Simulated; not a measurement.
# CaO2: convergence with smearing width

Input of the first run (smearing width 0.3 eV); the others differ in this setting and in those tied to it:

input.yaml

```yaml
crystal:
  lattice:
    - [-1.6401221511, 1.6401221511, 3.35756846]
    - [1.6401221511, -1.6401221511, 3.35756846]
    - [1.6401221511, 1.6401221511, -3.35756846]
  atoms:
    - { symbol: Ca, position: [0.5, 0.5, 0.0] }
    - { symbol: O, position: [0.11204902, 0.11204902, 0.0] }
    - { symbol: O, position: [0.88795098, 0.88795098, 0.0] }
hamiltonian:
  xc: pbe
  pseudopotentials: { kind: paw }
kpoints:
  mp_grid: { grid: [10, 10, 10] }
scf:
  occupations: { method: gaussian, width: 0.3 }
output:
  forces: true
  stress: true
  eigenvalues: true
```

Potentials or basis: built-in PAW.

Launch:

```console
$ dft run input.yaml --threads 2 --pin off --max-ram 5632MiB --backend cpu --events-out ev --progress --plain --runs-dir out
```

The cell comes from a database or a generator and needn't be the stable form of this composition.

Hardware: 2 threads of Intel(R) Xeon(R) Processor @ 2.50GHz (Skylake/Cascade Lake), on a shared host.

```tsv
smearing width	energy less the tightest run, at zero smearing (meV/atom)	SCF cycles	CPU time (s)	peak memory (GiB)
0.3 eV	0.00	6	5.1	0.36
0.2 eV	0.00	6	5.1	0.36
0.15 eV	0.00	6	5	0.36
0.1 eV	0.00	6	5.2	0.36
0.05 eV	0.00	6	5.5	0.36
0.025 eV	0.00	6	4.7	0.36
0.01 eV	0.00	6	5.3	0.36
0.005 eV	0.00	6	5.4	0.36
```

Against the tightest run, the energy stays within 1 meV/atom from 0.3 eV on. The tightest run that finished is the yardstick and may itself not be fully converged.
